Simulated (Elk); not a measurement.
# MnS under changes of volume

One of the cells (17.667 Å³/atom); the others are scaled copies at fixed shape and fractional positions:

```
Mn S
1.0
     0.00000    2.60450    2.60450
     2.60450    0.00000    2.60450
     2.60450    2.60450    0.00000
Mn S
1 1
Direct
  0.00000 0.00000 0.00000
  0.50000 0.50000 0.50000
```

```yaml
Program: Elk 11.2.3 (patched build)
Functional: PBE
Potentials_or_basis: APW+lo converged
rgkmax: 10
k_mesh: 9 × 9 × 9
Occupations: fermi-dirac, width 0.05 eV
Spin: collinear spin, ferromagnetic start
Seed_fields_in_the_spheres: "[4.0, 0.0] a.u."
```

| volume (Å³/atom) | energy over the lowest point (meV/atom) | moment (μB per cell) |
| --- | --- | --- |
| 16.607 | 0.00 | 4.53 |
| 16.961 | 0.44 | 4.61 |
| 17.314 | 3.20 | 4.66 |
| 17.667 | 8.44 | 4.71 |
| 18.021 | ? | ? |
| 18.374 | 25.56 | 4.79 |
| 18.727 | 37.01 | 4.82 |

Question: What does the run at 18.021 Å³/atom give?

Answer: Energy over the lowest point 15.99 meV/atom; moment 4.75 μB per cell.

Worked out: A Birch-Murnaghan fit of order 3 (a polynomial in V^(-2/3)) to the other rows has its minimum at 16.74 Å³/atom with B0 = V·E''(V) = 56 GPa (rough, since the energies scatter). It gives 15.95 meV/atom at 18.021 Å³/atom, against the run's 15.99. A parabola through the other rows of the moment, of slope 0.111 μB per Å³/atom there, gives 4.76 μB, against the run's 4.75.

Energies are extrapolated to zero smearing.

Caveats: no other magnetic states were tried; a cell with one magnetic atom can't hold antiferromagnetic order, which such compounds often take.

Time and hardware: 7 timed runs behind this (PBE equation of state; inputs of 2 atoms) took 31 to 33 s of wall time each (median 32 s), on 4 threads of AMD EPYC 9R14 (Zen 4). Launch command: `OMP_NUM_THREADS=4 elk`. The hosts were shared with other jobs.
